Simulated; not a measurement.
**TlI: changes ranked by their effect on the pressure**

```
CELL_PARAMETERS angstrom
4.23821 0.00000 0.00000
0.00000 4.23821 0.00000
0.00000 0.00000 4.23821
ATOMIC_POSITIONS crystal
Tl 0.00000 0.00000 0.00000
I 0.50000 0.50000 0.50000
```

Atoms are numbered in the order listed.

The cell is the one relaxed in the Materials Project (mp-23197), not relaxed further here; entries there can be hypothetical.

Method: DFT, PBE, all-electron LAPW, scalar-relativistic.

The runs use a Γ-centred 6×6×6 k mesh, Fermi–Dirac smearing of 0.01 eV, basis error target 0.5 meV/atom, no spin polarisation.

Spin–orbit coupling is off unless a change turns it on.

In this reference run the pressure is 0.6 GPa (positive in compression). Each change below is made alone, on the same k mesh, with fractional coordinates held unless an atom is moved; x, y and z are the Cartesian axes.

Question: One change shifts the pressure by -0.2 GPa. Which?
A. functional lda
B. functional r2scan
C. volume scaled by 0.975
D. functional pbesol
E. no relativity
F. spin-orbit coupling on

Answer: F. The others give: no relativity, +1.1 GPa; functional r2scan, -0.5 GPa; functional pbesol, -2.0 GPa; functional lda, -3.2 GPa; volume scaled by 0.975, +0.5 GPa.

Run times: 7 timed runs behind this (inputs of 2 atoms) took 5.9 to 94 s of wall time each (median 9.9 s), on one thread (processor not recorded). The program was a development build.
